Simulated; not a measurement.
InAs:

```
In As
1.0
     4.31140    0.00000    0.00000
    -2.15570    3.73378    0.00000
     0.00000    0.00000    7.08879
In As
2 2
Direct
  0.33333 0.66667 0.00059
  0.66667 0.33333 0.50059
  0.33333 0.66667 0.37491
  0.66667 0.33333 0.87491
```

Measurements of this composition are mostly on another form, of space group No. 216.

Base run:

```yaml
Program: an electronic-structure code
Functional: LDA
Potentials_or_basis: all-electron LAPW, scalar-relativistic
Cutoff: 254 eV (chosen from the basis error)
Basis_error_allowed: 0.002 eV/atom
k_mesh: 7 × 7 × 4
Occupations: fermi-dirac, width 0.05 eV
Spin: no spin polarisation
```

Its results: pressure -2.3 GPa.

Q: The run is repeated on the same cell with these changes: functional from LDA to PBEsol. What comes out?

A: Pressure -0.6 GPa.

PBEsol binds less tightly than LDA, so the same cell stands under more pressure.

Wall-clock times with 4 atoms in the input: LDA band structure, 18 s; PBEsol band structure, 20 s. They ran on 2 threads of Intel Xeon 6975P-C (Granite Rapids). The times give a sense of scale, and aren't a controlled comparison. The hosts were shared, and the program was a development build.
